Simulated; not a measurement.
Rough cost of magnetic runs on EuSi (Cmcm), 2 threads of Arm Neoverse V2, on a shared host.

```xyz
4
Lattice="2.3018 -5.5467 0.0000 2.3018 5.5467 0.0000 0.0000 0.0000 3.9465" Properties=species:S:1:pos:R:3 pbc="T T T"
Eu    2.3018    3.9735    2.9599
Eu    2.3018   -3.9735    0.9866
Si    2.3018    0.7219    2.9599
Si    2.3018   -0.7219    0.9866
```

| run | functional, mesh | k points solved | bands | iterations | wall time (s) | peak memory (GiB) |
| --- | --- | --- | --- | --- | --- | --- |
| LAPW: parallel moments | PBE, 7×7×7 | 64 | 56 | 15 | 90 | 1 |
| LAPW: start Eu1↑ Eu2↓ | PBE, 7×7×7 | 64 | 56 | 16 | 170 | 0.99 |
| PAW: parallel moments | PBE, 7×7×7 | 64 | 34 | 13 | 24 | 0.64 |
| PAW: no spin polarisation | PBE, 7×7×7 | 64 | 34 | 34 | 16 | 0.48 |
| PAW: start Eu1↑ Eu2↓ | PBE, 7×7×7 | 64 | 34 | 13 | 42 | 0.64 |

Task: Roughly how much dearer is an iteration by LAPW than by PAW among the runs with the first row's mesh and spin treatment (collinear)?

Result: About 3 times (medians of wall time over iterations; times from a shared host are rough).

Runs with the default search for lower states can spend part of their time in further cycles.

The program warned that a lower magnetic state may exist. Without U a semilocal functional puts the f levels too near the Fermi level, which can change moments and the order of magnetic states; site and cell moments are spin moments. Spin–orbit coupling is left out although heavy atoms are present. With open f shells a run can end in a state that isn't the lowest. The state reached may lie above the lowest one, so it isn't offered as the ground state.
